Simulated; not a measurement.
CuF2:

```xyz
3
Lattice="3.7470 0.0000 0.0000 0.0000 3.7470 0.0000 0.0000 0.0000 3.6073" Properties=species:S:1:pos:R:3 pbc="T T T"
Cu    0.0000    0.0000    0.0000
F     0.0000    1.8735    0.0000
F     1.8735    0.0000    0.0000
```

The cell comes from a database or a generator and needn't be the stable form of this composition.

Base run:

```yaml
Program: an electronic-structure code
Functional: LDA
Potentials_or_basis: all-electron LAPW, scalar-relativistic
Cutoff: 455 eV (chosen from the basis error)
Basis_error_allowed: 0.002 eV/atom
k_mesh: 7 × 7 × 7
Occupations: fermi-dirac, width 0.05 eV
Spin: no spin polarisation
```

Its results: pressure -6.7 GPa.

Question: The run is repeated on the same cell with these changes: functional from LDA to PBEsol; potentials or basis from all-electron LAPW, scalar-relativistic to all-electron PAW datasets made for the crystal. What comes out?

Answer: Pressure -3.1 GPa.

Caveats: an odd number of electrons without spin polarisation forces a metal; a magnetic or distorted state may lie lower; the run has no spin polarisation.

The runs don't all hold the same shells in valence.

Run times: of two timed runs behind this (inputs of 3 atoms), the shorter took 6.4 s of wall time and the longer 17 s, on 2 threads of Arm Neoverse V2. Of these: LDA band structure, 17 s. The hosts were shared, so the times are rough. The program was a development build.
